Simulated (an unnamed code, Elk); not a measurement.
## Response of MoSe2 to small distortions

```
Mo Se
1.0
     1.64600    0.95032    6.46400
    -1.64600    0.95032    6.46400
     0.00000   -1.90064    6.46400
Mo Se
1 2
Cartesian
  0.0000 0.0000 12.9286
  0.0000 0.0000 4.8551
  0.0000 0.0000 8.0806
```

Atom numbers follow the list: Mo1, Se2, Se3.

The geometry is COD entry 1528933, unchecked; take it as a test cell.

The calculation used DFT, PBE, all-electron APW+lo, Dirac cores, scalar-relativistic bands (Elk 11.2.3 with local patches).

Numerical set-up: a Γ-centred 12×12×12 k mesh, Fermi–Dirac smearing of 0.0544 eV, R·Kmax = 8 on the mean sphere radius, lmax = 10, no spin polarisation; the unnamed code's LAPW agrees with Elk's plain run of this crystal within 0.15 eV in the gap (where the two part, Elk's levels and gaps are left out).

Semilocal functionals give too small gaps.

x, y and z are the Cartesian axes of the cell as listed; fractional coordinates follow a strain, and an engineering shear is twice the off-diagonal strain component.

With equal xy, yz and zx engineering shear strains of -3 %: gap on the k mesh 0.87 → 0.85 eV.

Wall-clock with 3 atoms in the input: unnamed code, 3 min, on one thread of Intel Xeon 6975P-C (Granite Rapids) or Intel Xeon Platinum 8375C (Ice Lake). The hosts were shared, and the unnamed code was a development build.
